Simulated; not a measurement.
# Zn (P6_3/mmc): further runs, part 2 of 2

### Step 5. Relaxation of cell and atoms, PBEsol, target pressure 10 GPa, at which the enthalpy is minimised

Contents of input.yaml:

```yaml
crystal:
  lattice:
    - [2.67, 0.0, 0.0]
    - [-1.335, 2.3122878281, 0.0]
    - [0.0, 0.0, 4.966]
  atoms:
    - { symbol: Zn, position: [0.6666666667, 0.3333333333, 0.75] }
    - { symbol: Zn, position: [0.3333333333, 0.6666666667, 0.25] }
hamiltonian:
  xc: pbesol
  pseudopotentials: { kind: paw }
kpoints:
  mp_grid: { grid: [11, 11, 6] }
scf:
  occupations: { method: fermi_dirac, width: 0.05 }
output:
  forces: true
  stress: true
  eigenvalues: true
relax:
  f_tol: 0.01
  max_steps: 40
  cell: { stress_tol: 0.05, p_target: 10.0 }
```

Potentials or basis: built-in PAW.

Started as:

```
$ dft run input.yaml --threads 2 --pin off --max-ram 5632MiB --backend cpu --events-out ev --progress --plain --runs-dir out
```

Log:

```text
Warning: RAYON_NUM_THREADS=2 ignored (pool sized by the plan → 2); use --threads N
Engine: dft, aarch64-unknown-linux-gnu
Pseudopotentials: kind: paw
Pseudopotential: Zn, paw, valence charge 12, recommended cutoff 420 eV (normal), Zn.paw
Functional definition: PBEsol
  exchange = pbesol_x
  correlation = pbesol_c
Crystal: 2 atoms, lattice volume = 30.659 Å³
Basis set: ecut = 420 eV, 623 PW (Γ), exchange–correlation on 36×36×72 points (8 copies of the dense FFT grid, shifted against one another)
Bands: 16, of which v1, the nominal top of the filled ones, is band 12 counted from 1 (11 counted from 0)
Symmetry: 24 space group operations
Space group: P63/mmc (ITA 194), of the structure as read, at distance tolerance 3.1e-5 Å
k-points: 64 of 726
Non-local potential: Zn, projectors of the file, l = 0: 2, l = 1: 2, l = 2: 3, l = 3: 1
PAW form: soft (Blöchl's): semilocal exchange-correlation on the pseudo side does not see the compensation charge
PAW frozen core: Zn, regenerated for the run's functional, and the local potential with it (the file was generated under x = pbe(κ = 0.804, μ = 0.2195149727645171), c = pbe(β = 0.06672455060314922))
PAW one-centre angular grid: Zn, 590 points (default); XC on 64 Gauss nodes
Initial density: superposition of atomic densities (neutral atoms: chi_scale 0, normalization atom), corrected by the library's trained network
Initial wavefunctions: pseudopotential atomic-orbital guess
Functional: x = pbesol(κ = 0.804, μ = 0.12345679012345678), c = pbesol(β = 0.046)
[... 114 lines left out ...]
Fermi energy:    13.996257 eV
--- Per-component energies (eV) ---
  E_band       = 150.170688
  E_kinetic    = 265.927348
  E_local      = -2835.081328  (includes V_loc(G=0)·N_el)
  E_nonlocal   = 1221.548074
  E_hartree    = 1192.586801
  E_xc         = -275.297247
  E_vxc        = -110.094168  (∫ρ·V_xc dr)
  E_paw        = -3573.001920  (= ΣΔE_a)
  E_vpaw       = -777.302024  (= ΣTr[D̂ρ^β])
  E_aug_tail   = -0.000756  (compensation charges beyond the density's cutoff)
  E_ewald      = -2560.030881
  E_core_change = 1.594710  (= ΣΔE_core)
  E_smearing   = -0.002805  (= −TS)
  E_closure    = -0.000000  (closes the sum)
  Σ components = -6561.758005   (vs F -6561.758005, Δ=0.00e0)
--- Forces (eV/Å), atoms counted from 1 ---
  atom   1  Zn     0.00000000    -0.00000000     0.00000000
  atom   2  Zn     0.00000000     0.00000000    -0.00000000
  max |Σ_I F_I| component: 7.40e-17 eV/Å
--- Stress (GPa, compression-positive) ---
       10.008812       0.000000      -0.000000
        0.000000      10.008812       0.000000
       -0.000000       0.000000      10.006556
  P = ⅓ Tr σ = 10.0081 GPa (100.081 kbar)
--- Band table (eV; the first three rows and the last of 64) ---
  k-point 0: bands = ["1.8142", "4.4573", "5.5119", "5.5993", "5.5993", "5.7164", "5.7164", "5.9208", "5.9208", "6.3940", "6.3940", "9.8380", "12.3799", "30.7986", "30.7986", "32.1097"]
  k-point 1: bands = ["2.0447", "4.4472", "5.4910", "5.5757", "5.5757", "5.6899", "5.6899", "5.9842", "5.9842", "6.3813", "6.3813", "8.2773", "14.4094", "29.9059", "31.0327", "31.0327"]
  k-point 2: bands = ["2.7100", "4.3102", "5.4615", "5.5546", "5.5546", "5.6298", "5.6298", "6.1141", "6.1141", "6.3341", "6.3341", "6.4722", "17.7140", "25.5779", "31.7006", "31.7006"]
  k-point 63: bands = ["5.0310", "5.0310", "5.3060", "5.3060", "5.6110", "5.6110", "5.9603", "5.9603", "6.4234", "6.4234", "13.3842", "13.3842", "14.9608", "14.9608", "17.1067", "17.1067"]
--- Relaxed structure (8 steps of the walk, 8 accepted, 2 SCFs on fresh bases) ---
  F+E_penalty+E_count = -6561.75800509 eV   max|allowed force component| = 2.313e-16 eV/Å   (the final SCF, on the basis selected at the relaxed cell)
  cell:  # Å, volume = 25.6022 Å³
    - [2.6136911415643582, -7.701460125444779e-34, 5.038466357624316e-33]
    - [-1.3068455707821791, 2.263522926241084, -1.760374072409391e-33]
    - [8.148843488678208e-33, 1.629768697735642e-33, 4.327509737961256]
  atoms:
    - { symbol: Zn, position: [0.6666666666666666, 0.3333333333333333, 0.75] }
    - { symbol: Zn, position: [0.3333333333333333, 0.6666666666666666, 0.25] }
```

Run time: 11 s. Hardware: 2 threads of Arm Neoverse V2, shared host; peak memory 0.32 GiB.

Results:

- Free energy: -6561.7580 eV
- Relaxed volume: 12.80 Å³/atom
- Relaxed cell: a = 2.614 Å, b = 2.614 Å, c = 4.328 Å, α = 90.00°, β = 90.00°, γ = 120.00°
- Space group after relaxing (to 0.05 Å): P6_3/mmc (No. 194)
- Energy change on relaxing (the enthalpy is what falls): -1.8 meV/atom
- Ionic steps: 10
- Pressure after relaxing: 10.0 GPa
- Band gap on the k mesh: none (metal or under the smearing width)

The path:
```csv
step,energy change (eV),largest force (eV/Å),volume (Å³)
1,0.0000,0.0000,30.66
2,-0.0430,0.0000,27.45
3,0.0237,0.0000,25.46
4,0.0260,0.0000,25.21
5,-0.0031,0.0000,25.56
6,-0.0071,0.0000,25.63
7,-0.0063,0.0000,25.61
8,-0.0042,0.0000,25.61
9,-0.0036,0.0000,25.60
10,-0.0036,0.0000,25.60
```

Final structure:
```cif
data_structure
_symmetry_space_group_name_H-M 'P 1'
_symmetry_Int_Tables_number 1
_cell_length_a 2.6137
_cell_length_b 2.6137
_cell_length_c 4.3275
_cell_angle_alpha 90.000
_cell_angle_beta 90.000
_cell_angle_gamma 120.000
_cell_volume 25.60
loop_
_atom_site_label
_atom_site_type_symbol
_atom_site_fract_x
_atom_site_fract_y
_atom_site_fract_z
_atom_site_occupancy
Zn1 Zn 0.66667 0.33333 0.75000 1
Zn2 Zn 0.33333 0.66667 0.25000 1
```

Caveat: the volume moved by over 15 %; the plane-wave basis is chosen anew once the cell has moved, so the energies of steps on either side of that aren't comparable; the PAW data sets come from PBE, with cores solved anew for the run's functional, which leaves a small shift of forces and pressure.

### Step 6. Relaxation of cell and atoms, PBEsol, target pressure 20 GPa, at which the enthalpy is minimised

Edit input.yaml of step 5 so:

```diff
@@ -19,2 +19,6 @@
   eigenvalues: true
+  write_density: true
+  write_potential: true
+  elf: true
+  volumetric_format: npy
 relax:
@@ -22,2 +26,2 @@
   max_steps: 40
-  cell: { stress_tol: 0.05, p_target: 10.0 }
+  cell: { stress_tol: 0.05, p_target: 20.0 }
```

Potentials or basis: built-in PAW.

Started as:

```
$ dft run input.yaml --threads 2 --pin off --max-ram 5632MiB --backend cpu --events-out ev --progress --plain --runs-dir out
```

Wall time 10 s (2 threads of Arm Neoverse V2, shared host); peak memory 0.32 GiB.

Results (log left out):

```yaml
Free_energy: -6561.6174 eV
Relaxed_volume: 12.04 Å³/atom
Relaxed_cell: a = 2.558 Å, b = 2.558 Å, c = 4.249 Å, α = 90.00°, β = 90.00°, γ = 120.00°
Space_group_after_relaxing_to_0.05_Å: P6_3/mmc (No. 194)
Energy_change_on_relaxing_the_enthalpy_is_what_falls: +68.5 meV/atom
Ionic_steps: 8
Pressure_after_relaxing: 20.0 GPa
Band_gap_on_the_k_mesh: none (metal or under the smearing width)
```

Step by step:
```
step  energy change (eV)  largest force (eV/Å)  volume (Å³)
   1              0.0000                0.0000        30.66
   2             -0.0321                0.0000        27.13
   3              0.1112                0.0000        24.59
   4              0.1749                0.0000        23.82
   5              0.1930                0.0000        23.66
   6              0.1382                0.0000        24.04
   7              0.1342                0.0000        24.07
   8              0.1370                0.0000        24.07
```

Final structure:
```cif
data_structure
_symmetry_space_group_name_H-M 'P 1'
_symmetry_Int_Tables_number 1
_cell_length_a 2.5576
_cell_length_b 2.5576
_cell_length_c 4.2495
_cell_angle_alpha 90.000
_cell_angle_beta 90.000
_cell_angle_gamma 120.000
_cell_volume 24.07
loop_
_atom_site_label
_atom_site_type_symbol
_atom_site_fract_x
_atom_site_fract_y
_atom_site_fract_z
_atom_site_occupancy
Zn1 Zn 0.66667 0.33333 0.75000 1
Zn2 Zn 0.33333 0.66667 0.25000 1
```

Levels at points of the mesh, in eV from the Fermi level:
```tsv
k point	band 8	band 9	band 10	band 11	band 12	band 13	band 14	band 15	band 16
(0.00, 0.00, 0.00)	-8.37	-8.37	-7.85	-7.85	-4.63	-1.66	17.54	17.54	18.45
(0.00, 0.00, -0.50)	-8.77	-8.02	-8.02	-8.02	-8.02	7.60	7.60	19.17	19.17
```

Caveat: the volume moved by over 15 %; the plane-wave basis is chosen anew once the cell has moved, so the energies of steps on either side of that aren't comparable; the PAW data sets come from PBE, with cores solved anew for the run's functional, which leaves a small shift of forces and pressure.

### Step 7. Summary

| cell | target pressure (GPa) | gap on the mesh (eV) | pressure (GPa) |
| --- | --- | --- | --- |
| relaxed | 0 | none | 0.0 |
| relaxed to 2 GPa | 2 | none | 2.0 |
| relaxed to 5 GPa | 5 | none | 5.0 |
| relaxed to 10 GPa | 10 | none | 10.0 |
| relaxed to 20 GPa | 20 | none | 20.0 |

Alike in all rows: task relaxation of cell and atoms; level PBEsol; potentials or basis built-in PAW; no spin polarisation; k mesh 11 × 11 × 6; cutoff (eV) 420; smearing fermi-dirac 0.05 eV.

Caveats: the plane-wave basis is chosen anew once the cell has moved, so the energies of steps on either side of that aren't comparable; the PAW data sets come from PBE, with cores solved anew for the run's functional, which leaves a small shift of forces and pressure; the volume moved by over 15 % (some runs).

Absolute energies hang on the potentials; compare differences alone.
